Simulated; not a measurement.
# MgCu4Sn: do energies and stresses tell the same story?

Method: DFT PBE, scalar-relativistic, plane waves, PAW.

Cutoff 420 eV; k points 10×10×10 on the computed 6-atom cell (Γ-centred); Gaussian smearing, width 0.10 eV; no spin polarisation.

Relaxed cell: F-43m, a = 7.084 Å, b = 7.084 Å, c = 7.084 Å, α = 90.00°, β = 90.00°, γ = 90.00°, 6 atoms in the primitive cell. Whether it is the stable form of this composition wasn't checked.

Energies at zero smearing and pressures from the stress tensor, at volumes with shape and atoms relaxed:
```json
{"V (Å³/atom)": "13.035", "E − E(first) (meV/atom)": "0.00", "P (GPa)": "17.56"}
{"V (Å³/atom)": "13.479", "E − E(first) (meV/atom)": "-40.65", "P (GPa)": "11.93"}
{"V (Å³/atom)": "13.924", "E − E(first) (meV/atom)": "-66.98", "P (GPa)": "7.22"}
{"V (Å³/atom)": "14.368", "E − E(first) (meV/atom)": "-81.38", "P (GPa)": "3.29"}
{"V (Å³/atom)": "14.812", "E − E(first) (meV/atom)": "-85.79", "P (GPa)": "0.00"}
{"V (Å³/atom)": "15.257", "E − E(first) (meV/atom)": "-81.85", "P (GPa)": "-2.75"}
{"V (Å³/atom)": "15.701", "E − E(first) (meV/atom)": "-70.93", "P (GPa)": "-5.05"}
{"V (Å³/atom)": "16.293", "E − E(first) (meV/atom)": "-47.52", "P (GPa)": "-7.52"}
```

Question: Check P = −dE/dV between neighbouring volumes, and get the bulk modulus from the pressures alone.

Answer: With 1 eV/Å³ = 160.2 GPa:
```csv
middle V (Å³/atom),−ΔE/ΔV (GPa),mean P (GPa)
13.257,14.655,14.745
13.701,9.495,9.574
14.146,5.191,5.254
14.590,1.590,1.642
15.034,-1.419,-1.377
15.479,-3.937,-3.899
15.997,-6.332,-6.282
```

The two differ by 0.09 GPa at most. The mean of two end pressures misses the average over a step by about ΔV² P″/12, up to 0.08 GPa here; with that taken off 0.01 GPa remains. Around V = 14.812 Å³/atom, the two neighbours give B = −V ΔP/ΔV = 14.812 × 6.04 / 0.889 = 100.6 GPa, against B0 = 100.0 GPa from the Birch–Murnaghan fit of the energies.

Wall-clock times with 6 atoms in the input, where recorded: PBE relaxation (7 runs), 40 to 49 s each; PBE single point, 2.4 min; PBE cell relaxation, 2.6 min. They ran on one thread of Arm Neoverse V2. Launch command: `dft run input.yaml --threads 1 --pin off --max-ram 2560MiB --backend cpu --events-out ev --progress --plain --runs-dir out`. Each time covers all that its run computed. The hosts were shared, and the program was a development build.
